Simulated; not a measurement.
# MnPt3: convergence and cost

An exercise on one series of results from a longer session: the logs are not shown, and one member is left open.

Program: an electronic-structure code. Level of theory: DFT PBE, scalar-relativistic, plane waves, PAW for the base; runs at other levels say so in their headings and inputs. These are calculated values, not measurements.

1 further run of the same task is left out (set aside as unsound or not needed).

### The system as given

It takes space group Pm-3m (No. 221, cubic). Conventional cell: a = 3.897 Å, b = 3.897 Å, c = 3.897 Å, α = 90.00°, β = 90.00°, γ = 90.00°. Mn (site symmetry m-3m) is surrounded by 12 Pt at 2.76 Å. Around Pt (site symmetry 4/mmm) lie 4 Mn at 2.76 Å and 8 Pt at 2.76 Å.

Coordinates:

```cif
data_structure
_symmetry_space_group_name_H-M 'P 1'
_symmetry_Int_Tables_number 1
_cell_length_a 3.8970
_cell_length_b 3.8970
_cell_length_c 3.8970
_cell_angle_alpha 90.000
_cell_angle_beta 90.000
_cell_angle_gamma 90.000
_cell_volume 59.18
loop_
_atom_site_label
_atom_site_type_symbol
_atom_site_fract_x
_atom_site_fract_y
_atom_site_fract_z
_atom_site_occupancy
Mn1 Mn 0.00000 0.00000 0.00000 1
Pt1 Pt 0.00000 0.50000 0.50000 1
Pt2 Pt 0.50000 0.00000 0.50000 1
Pt3 Pt 0.50000 0.50000 0.00000 1
```

Source of the structure: the Crystallography Open Database. It is taken as it stands there.

### The base input

The input, input.yaml:

```yaml
crystal:
  lattice:
    - [3.897, 0.0, 0.0]
    - [0.0, 3.897, 0.0]
    - [0.0, 0.0, 3.897]
  atoms:
    - { symbol: Mn, position: [0.0, 0.0, 0.0], spin: 4.13 }
    - { symbol: Pt, position: [0.0, 0.5, 0.5], spin: 0.14 }
    - { symbol: Pt, position: [0.5, 0.0, 0.5], spin: 0.14 }
    - { symbol: Pt, position: [0.5, 0.5, 0.0], spin: 0.14 }
basis:
  ecutwfc: 420
kpoints:
  mp_grid: { grid: [12, 12, 12] }
hamiltonian:
  xc: pbe
scf:
  occupations: { method: gaussian, width: 0.1 }
output:
  forces: true
  stress: true
  eigenvalues: true
  populations: true
magnetization:
  spin_polarized: true
```

It was run beforehand and gave: -10367.3125 eV/atom at zero smearing, pressure 5.26 GPa, largest force 0.000 eV/Å, no gap on the mesh, site moments Mn +3.76, Pt +0.15 (×3) μB, in 11 SCF cycles and 33 s.

The first run:

The input, input.yaml:

```yaml
crystal:
  lattice:
    - [3.897, 0.0, 0.0]
    - [0.0, 3.897, 0.0]
    - [0.0, 0.0, 3.897]
  atoms:
    - { symbol: Mn, position: [0.0, 0.0, 0.0], spin: 4.13 }
    - { symbol: Pt, position: [0.0, 0.5, 0.5], spin: 0.17 }
    - { symbol: Pt, position: [0.5, 0.0, 0.5], spin: 0.17 }
    - { symbol: Pt, position: [0.5, 0.5, 0.0], spin: 0.17 }
basis:
  ecutwfc: 420
kpoints:
  mp_grid: { grid: [12, 12, 12] }
hamiltonian:
  xc: lda
scf:
  occupations: { method: gaussian, width: 0.1 }
output:
  forces: true
  stress: true
  eigenvalues: true
  populations: true
magnetization:
  spin_polarized: true
relax:
  adjacent_minimum: "off"
  f_tol: 0.01
  max_steps: 60
  cell: { stress_tol: 0.05 }
```

Run with:

```sh
> dft run input.yaml --threads 1 --pin off --max-ram 2560MiB --backend cpu --events-out ev --progress --plain --runs-dir out
```

Among the steps run: Relaxing with functional LDA; Relaxation, functional: PBEsol; Relaxation, functional: PBE; Relaxation, functional: r2SCAN.

One table of the session follows, with a row left open; its other results are not shown here.

It belongs to the step «What the functional of a full relaxation changes». 

| functional | a (Å) | volume (Å³/atom) |
| --- | --- | --- |
| LDA | 3.842 | 14.18 |
| PBEsol | ? | ? |
| PBE | 3.927 | 15.14 |
| r2SCAN | 3.909 | 14.94 |

Q: Estimate the row for PBEsol from the others.

**Answer.** a (Å): 3.873; volume (Å³/atom): 14.52. In the column «a (Å)» it lies between LDA (3.842) and r2SCAN (3.909).

Caveats from the session: The reported cell holds thermal expansion and zero-point motion, which these runs lack, so a slightly small volume is expected. The magnetic state reached may not be the lowest one.

Wall-clock times with 4 atoms in the input, where recorded: PBE single point, 41 s; PBEsol cell relaxation, 2.5 min; PBE cell relaxation, 2.6 min; LDA cell relaxation, 2.9 min; r2SCAN cell relaxation, 5.5 min. They ran on one thread of Arm Neoverse V1 or Arm Neoverse V2. The times give a sense of scale, and aren't a controlled comparison. The hosts were shared, so the times are rough. The program was a development build.
